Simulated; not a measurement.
Runs of the program on EuNiGe3. The structure is tetragonal, space group I4mm (No. 107). Conventional cell: a = 4.332 Å, b = 4.332 Å, c = 9.813 Å, α = 90.00°, β = 90.00°, γ = 90.00°. Around Eu (site symmetry 4mm) lie 12 Ge at 3.17 to 3.30 Å and 5 Ni at 3.38 to 3.42 Å. Ge (site symmetry 4mm) has 1 Ni at 2.33 Å as nearest neighbours. Around Ge (site symmetry 2mm) lie 2 Ni at 2.37 Å and 2 Ge at 2.70 Å. Around Ni (site symmetry 4mm) lie 5 Ge at 2.33 to 2.37 Å. The cell is a database's computed one.

```tsv
level	gap on the mesh (eV)	pressure (GPa)	moment (μB)	relaxed volume (Å³/atom)	largest force (eV/Å)
PBE	none	0.0	(b)	18.81	0.01
LDA	none	0.0	6.73	17.31	-
revPBE	none	0.0	6.77	19.24	0.01
PBEsol	none	0.0	6.74	17.86	0.01
RPBE	none	0.0	6.77	(a)	-
BLYP	none	0.0	6.78	20.22	-
```

Alike in all rows: task relaxation of cell and atoms; potentials or basis built-in PAW; spin collinear, ferromagnetic start; cell relaxed; k mesh 9 × 9 × 9; cutoff (eV) 420; smearing fermi-dirac 0.05 eV.

**Question.** Estimate the missing entries.

**Answer.** (a) 19.41; (b) 6.76.

Caveats: the plane-wave basis is chosen anew once the cell has moved, so the energies of steps on either side of that aren't comparable; spin-orbit coupling is left out, which moves the levels of the heavy elements; without U or exact exchange the f levels are misplaced, which can close gaps and shift moments and volumes; the PAW data sets come from PBE, with cores solved anew for the run's functional, which leaves a small shift of forces and pressure (some runs).

A k mesh can miss the band edges, and the runs leave out spin-orbit coupling on Eu, Ge.

A gap of «none» marks a metal or a gap under the smearing width.

Wall times with 5 atoms in the input: PBEsol cell relaxation, 2.4 min; PBE cell relaxation, 2.5 min; revPBE cell relaxation, 2.6 min; LDA cell relaxation, 2.9 min; RPBE cell relaxation, 3 min; BLYP cell relaxation, 3.2 min. They ran on 2 threads of Intel Xeon 6975P-C (Granite Rapids). The times give a sense of scale, and aren't a controlled comparison. The hosts were shared with other jobs. The program was a development build.
